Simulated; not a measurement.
HfO₂: from supercell energies to defect levels (B interstitial)

The calculation used DFT PBEsol, scalar-relativistic, plane waves, PAW. Run with 420 eV cutoff, 2×2×2 k-mesh, Gaussian smearing of 0.01 eV, collinear spin in charge 0, +2 alone.

Host crystal, relaxed:

```xyz
6
Lattice="4.8301 0.0000 0.0000 0.0000 4.8301 0.0000 0.0000 0.0000 3.2097" Properties=species:S:1:pos:R:3 pbc="T T T"
Hf    0.0000    0.0000    0.0000
Hf    2.4151    2.4151    1.6049
O     0.9417    3.8884    1.6049
O     1.4733    1.4733    0.0000
O     3.3568    3.3568    0.0000
O     3.8884    0.9417    1.6049
```

The B interstitial was set at (0.000, 0.500, 0.250) of the host cell, in a supercell of 24 sites (300 Å³), relaxed at fixed cell in each charge q, from a start with the atoms near it displaced at random. In charges +2, +1, 0 some atom moved by up to 1.1 Å, so the relaxed defect can differ in kind from the start: near the site, 4 O at 1.92 Å became 2 O at 1.44 Å, 1 O at 1.45 Å, 1 O at 2.54 Å, 1 Hf at 2.60 Å, 1 Hf at 2.62 Å, 1 Hf at 2.70 Å, 1 O at 2.77 Å (charge +2); 1 O at 1.49 Å, 1 O at 1.52 Å, 1 O at 1.55 Å (charge +1); 1 O at 1.44 Å, 1 O at 1.45 Å (charge 0). The host's Kohn–Sham gap is 3.89 eV and its static dielectric constant 28.6 (mean). For each charge: the supercell's free energy over the neutral one with q electrons exchanged at the valence band top, F(q) − F(0) + qE_v; the image-charge term; and the term that aligns the potential far from the defect with the host's.

Spin-orbit coupling is left out, which matters for the bands and energies of heavy elements.

```csv
q,F(q) − F(0) + qE_v (eV),image charge (eV),alignment (eV)
+3,-12.553,0.977,0.322
+2,-7.542,0.434,0.463
+1,-4.232,0.109,0.324
0,0.000,0.000,0.000
```

Add the terms and find the levels between neighbouring charges, ε(q/q′) = [A(q′) − A(q)]/(q − q′), with and without the two corrections.

A(q): -11.254 eV for +3, -6.644 eV for +2, -3.800 eV for +1, 0.000 eV for 0.
```csv
level,corrected (eV over E_v),uncorrected (eV)
(+3/+2),4.61,5.01
(+2/+1),2.84,3.31
(+1/0),3.80,4.23
```

As a check, a point charge in a simple cubic cell of this volume has q²αe²/(2εL) = 0.107 q² eV (e² = 14.40 eV Å, α = 2.837, L = 6.69 Å); the shape of the real cell and the anisotropy of ε can change it somewhat. The term grows as q², so it pushes donor levels down and acceptor levels up. The program doubts the alignment for q = +3, +2, so levels beside it are uncertain by about that term.

Which of these charges is lowest with the Fermi level at the valence band top, at mid-gap and at the conduction band bottom?

The line A(q) + qE_F that lies lowest gives the charge: +3 at E_F = 0.00 eV, +3 at E_F = 1.95 eV, 0 at E_F = 3.89 eV. The level (+3/+2) lies above (+2/+1), so charge +2 is never the lowest: a negative-U pattern, with a direct (+3/+1) level at 3.73 eV. (+3/+2) falls outside this Kohn–Sham gap, so the change of charge isn't reached within it; the real gap is usually wider and may hold a localised level, while a level that comes from a carrier in the host's bands only marks the band edge and moves with it. Charges beyond those computed could lie lower near the band edges.

The neutral defect forms at 4.17 eV with atoms taken from and returned to the elements. What are the formation energies at those three Fermi levels, and what share of sites would hold the defect at 1200 K with E_F at mid-gap, if the host still stood at that temperature?

E_f = E_f(0) + A(q) + qE_F = -7.08, -1.24, 4.17 eV. With E_f this low the dilute formula fails: the defect would form in large numbers and pin the Fermi level, or these chemical potentials lie outside the host's range of stability. This is the B-rich limit; a poorer supply of B, or a competing compound of it, raises E_f. The small cell and the narrow Kohn–Sham gap leave errors of tenths of an eV or more.

This rutile-type form isn't the usual stable structure of the compound.

Run times: 8 of the runs behind this (inputs of 2 to 25 atoms) took 0.59 s to 9.1 min of wall time each (median 62 s), on 1 to 8 threads of AMD EPYC 9R45 (Zen 5) or Intel Xeon Platinum 8259CL (Skylake/Cascade Lake), where recorded. Among them: PBEsol single point (24 atoms), 3.3 s on 4 threads; PBEsol relaxation (4 runs, 25 atoms), 1.8 to 9.1 min each on 4 threads. Launch command of the longest: `dft run input.yaml --threads 4 --pin off --max-ram 10240MiB --backend cpu --events-out ev --progress --plain --runs-dir out`. Each time covers all that its run computed. Some machines were shared, and the program was a development build.
